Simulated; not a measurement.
Crystal: Mn3AgN.

```xyz
5
Lattice="4.0195 0.0000 0.0000 0.0000 4.0195 0.0000 0.0000 0.0000 4.0195" Properties=species:S:1:pos:R:3 pbc="T T T"
Ag    0.0000    0.0000    0.0000
Mn    2.0097    2.0097    0.0000
Mn    2.0097    0.0000    2.0097
Mn    0.0000    2.0097    2.0097
N     2.0097    2.0097    2.0097
```

Below is the output of the program for this cell. Logs are shortened: lines on timing, memory, paths and dates and some standing lists are left out, and cuts for length are marked.

```text
Warning: the band count 47 (scf.n_extra_bands) hosts the net moment |M| = 12.0000 μB (N_el = 69) but caps the reachable moment at 2·n_bands − N_el = 25.0000 μB, below the 49 bands that the automatic rule leaves for it — a moment growing past the seed, or the majority channel's smearing tail, pins there with fewer empty majority states than that count leaves; raise or omit scf.n_extra_bands unless the cap is intended
Warning: RAYON_NUM_THREADS=2 ignored (pool sized by the plan → 2); use --threads N
scf.n_extra_bands = 12 over 35 filled bands (N_el = 69.0): the run solves 47 bands
Engine: dft, aarch64-unknown-linux-gnu
Pseudopotentials: kind: paw
Pseudopotential: Ag, paw, valence charge 19, recommended cutoff 420 eV (normal), Ag.paw
Pseudopotential: Mn, paw, valence charge 15, recommended cutoff 420 eV (normal), Mn.paw
Pseudopotential: N, paw, valence charge 5, recommended cutoff 420 eV (normal), N.paw
Functional definition: BLYP
  parameter beta = 0.0042
  parameter a = 0.04918
  parameter b = 0.132
  parameter c = 0.2533
  parameter d = 0.349
  exchange = b88_x(beta = beta)
  correlation = lyp_c(a = a, b = b, c = c, d = d)
Crystal: 5 atoms, lattice volume = 64.941 Å³
Basis set: ecut = 420 eV, 1309 PW (Γ), exchange–correlation on 54×54×54 points (8 copies of the dense FFT grid, shifted against one another)
Bands: 47, of which v1, the nominal top of the filled ones, is band 35 counted from 1 (34 counted from 0)
Symmetry: 48 space group operations
Space group: Pm-3m (ITA 221), of the structure as read, at distance tolerance 4.0e-5 Å
Magnetic group: BNS 221.92 (UNI 1594), of the structure as read, at distance tolerance 4.0e-5 Å
k-points: 10 of 125
[... 48 lines left out ...]
  E_kinetic    = 1569.483603
  E_local      = -8034.485189  (includes V_loc(G=0)·N_el)
  E_nonlocal   = 857.921024
  E_hartree    = 3392.708980
  E_xc         = -575.718315
  E_vxc        = -732.884437  (∫ρ·V_xc dr)
  E_paw        = -7984.367265  (= ΣΔE_a)
  E_vpaw       = -1331.158210  (= ΣTr[D̂ρ^β])
  E_aug_tail   = 0.000362  (compensation charges beyond the density's cutoff)
  E_ewald      = -8935.385523
  E_core_change = 0.123192  (= ΣΔE_core)
  E_smearing   = -0.023758  (= −TS)
  E_closure    = 0.000000  (closes the sum)
  Σ components = -19709.742889   (vs F -19709.742889, Δ=0.00e0)
--- Forces (eV/Å), atoms counted from 1 ---
  atom   1  Ag    -0.00000000     0.00000000    -0.00000000
  atom   2  Mn     0.00000000    -0.00000000    -0.00000000
  atom   3  Mn     0.00000000    -0.00000000     0.00000000
  atom   4  Mn     0.00000000    -0.00000000     0.00000000
  atom   5  N      0.00000000    -0.00000000     0.00000000
  max |Σ_I F_I| component: 1.02e-28 eV/Å
--- Stress (GPa, compression-positive) ---
        3.070071       0.000000       0.000000
        0.000000       3.070071       0.000000
        0.000000       0.000000       3.070071
  P = ⅓ Tr σ = 3.0701 GPa (30.701 kbar)
--- Band table (eV; the first three rows and the last of 20) ---
  k-point 0 ↑: bands = ["-76.2090", "-64.4034", "-64.3757", "-64.3757", "-39.6531", "-39.6531", "-39.6531", "-33.2959", "-33.2959", "-33.2959", "-33.2054", "-33.2054", "-33.2054", "-33.1657", "-33.1657", "-33.1657", "-0.1053", "9.6803", "10.5020", "10.5020", "10.9054", "10.9054", "10.9054", "11.8866", "11.8866", "11.8866", "13.1235", "13.1235", "13.1235", "13.9591", "13.9591", "14.9716", "14.9716", "15.0567", "15.0567", "15.0567", "15.3071", "15.4700", "15.4700", "15.4700", "17.8349", "20.3278", "20.3278", "20.3278", "22.8570", "22.8570", "26.7329"]
  k-point 1 ↑: bands = ["-76.2090", "-64.4011", "-64.3780", "-64.3756", "-39.6532", "-39.6530", "-39.6530", "-33.2894", "-33.2894", "-33.2845", "-33.2073", "-33.2073", "-33.2058", "-33.1787", "-33.1704", "-33.1704", "0.0348", "9.7726", "10.6217", "10.6693", "10.8027", "10.8027", "10.9740", "11.2017", "11.8861", "11.8861", "13.0424", "13.2860", "13.2860", "13.7880", "14.0373", "14.8220", "14.8220", "14.9311", "15.0208", "15.0419", "15.1656", "15.4703", "15.4991", "15.4991", "18.1067", "19.1204", "20.8498", "20.8498", "22.9266", "24.3933", "25.7361"]
  k-point 2 ↑: bands = ["-76.2089", "-64.3957", "-64.3834", "-64.3756", "-39.6535", "-39.6528", "-39.6528", "-33.2766", "-33.2766", "-33.2543", "-33.2128", "-33.2128", "-33.2115", "-33.2065", "-33.1780", "-33.1780", "0.2815", "9.2340", "10.6306", "10.6306", "10.8307", "11.0324", "11.0985", "11.5623", "12.0141", "12.0141", "12.8960", "13.0451", "13.3134", "13.3134", "14.2541", "14.3515", "14.5908", "14.5908", "14.7497", "14.9426", "15.0198", "15.4708", "15.5749", "15.5749", "18.0438", "18.9551", "21.7799", "21.7799", "23.1581", "24.4553", "25.3342"]
  k-point 9 ↓: bands = ["-76.0693", "-60.9250", "-60.9220", "-60.9220", "-39.5169", "-39.5169", "-39.5168", "-30.2609", "-30.0551", "-30.0551", "-29.7948", "-29.7930", "-29.7930", "-29.6845", "-29.6845", "-29.6829", "1.0607", "9.4928", "9.4928", "9.5673", "11.3788", "11.5064", "11.5064", "11.6461", "11.6461", "12.9376", "15.2389", "15.6338", "15.6338", "16.6149", "16.6149", "16.8405", "16.9963", "16.9963", "17.0766", "17.9533", "17.9533", "18.6204", "18.8121", "18.8121", "20.0059", "20.0059", "20.1686", "22.0585", "23.8426", "25.1774", "25.1774"]
```

What input gives this log?

Band structure with BLYP, collinear spin, ferromagnetic start. The files as run (others can give the same):

input.yaml
```yaml
crystal:
  lattice:
    - [4.0195, 0.0, 0.0]
    - [0.0, 4.0195, 0.0]
    - [0.0, 0.0, 4.0195]
  atoms:
    - { symbol: Ag, position: [0.0, 0.0, 0.0] }
    - { symbol: Mn, position: [0.5, 0.5, 0.0], spin: 4.0 }
    - { symbol: Mn, position: [0.5, 0.0, 0.5], spin: 4.0 }
    - { symbol: Mn, position: [0.0, 0.5, 0.5], spin: 4.0 }
    - { symbol: "N", position: [0.5, 0.5, 0.5] }
hamiltonian:
  xc: blyp
  pseudopotentials: { kind: paw }
magnetization:
  spin_polarized: true
kpoints:
  mp_grid: { grid: [5, 5, 5] }
  band_path:
    path:
      - [[0.0, 0.0, 0.0], [0.0, 0.5, 0.0], [0.5, 0.5, 0.0], [0.0, 0.0, 0.0], [0.5, 0.5, 0.5], [0.0, 0.5, 0.0]]
      - [[0.5, 0.5, 0.0], [0.5, 0.5, 0.5]]
    npoints: 14
scf:
  occupations: { method: fermi_dirac, width: 0.05 }
  n_extra_bands: 12
output:
  forces: true
  stress: true
  eigenvalues: true
  fatbands: false
  write_density: true
  write_potential: true
  elf: true
  volumetric_format: npy
```

Potentials or basis: built-in PAW.
Command:
```bash
$ dft run input.yaml --threads 2 --pin off --max-ram 5632MiB --backend cpu --events-out ev --progress --plain --runs-dir out
```

Caveat: the magnetic or orbital state may not be the lowest; only a ferromagnetic start was run, and an antiferromagnetic order may lie lower in energy; the PAW data sets come from PBE, with cores solved anew for the run's functional, which leaves a small shift of forces and pressure.

Run time: the BLYP band structure behind this (5 atoms in its input) took 8.3 s on 2 threads of Arm Neoverse V2, with a peak memory of 0.48 GiB. The machine was shared with other jobs. The program was a development build.
